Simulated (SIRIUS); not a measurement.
NbRu:

```
CELL_PARAMETERS angstrom
3.00000 0.00000 0.00000
0.00000 3.00000 0.00000
0.00000 0.00000 3.38000
ATOMIC_POSITIONS crystal
Ru 0.50000 0.50000 0.50000
Nb 0.00000 0.00000 0.00000
```

```yaml
Program: SIRIUS 7.10.0
Task: single point
Functional: PBE
Potentials_or_basis: PseudoDojo 0.4.1 PBE standard (scalar relativistic)
Cutoff: 1152 eV
Density_cutoff: 4606 eV
k_mesh: 9 × 9 × 8
Occupations: fermi-dirac, width 0.05 eV
Spin: no spin polarisation
```

On this cell: pressure 13.4 GPa; largest force under 0.003 eV/Å; band gap on the k mesh none (metal or under the smearing width).

The same run follows on a disturbed copy (atoms moved at random, drawn with an rms of 0.05 Å):

```
Ru Nb
1.0
     3.00000    0.00000    0.00000
     0.00000    3.00000    0.00000
     0.00000    0.00000    3.38000
Ru Nb
1 1
Cartesian
  1.4928 1.5349 1.7247
  -0.0354 -0.0095 -0.0319
```

Problem. What does the disturbed cell give?

Solution. The energy (extrapolated to zero smearing) moves by +8.8 meV/atom; pressure 14.0 GPa; largest force 0.419 eV/Å; band gap on the k mesh none (metal or under the smearing width).

Forces in eV/Å, atoms in the order of the input:
```
Ru  -0.152 -0.236 -0.311
Nb   0.152  0.236  0.311
```

Stress tensor (GPa, compression positive):
```
14.79  0.05  0.04
 0.05 14.56  0.07
 0.04  0.07 12.50
```

Run times: of two timed runs behind this (PBE single point; inputs of 2 atoms), the shorter needed 97 s of wall time and the longer 7.1 min, on one thread of Arm Neoverse V2. The hosts were shared with other jobs.
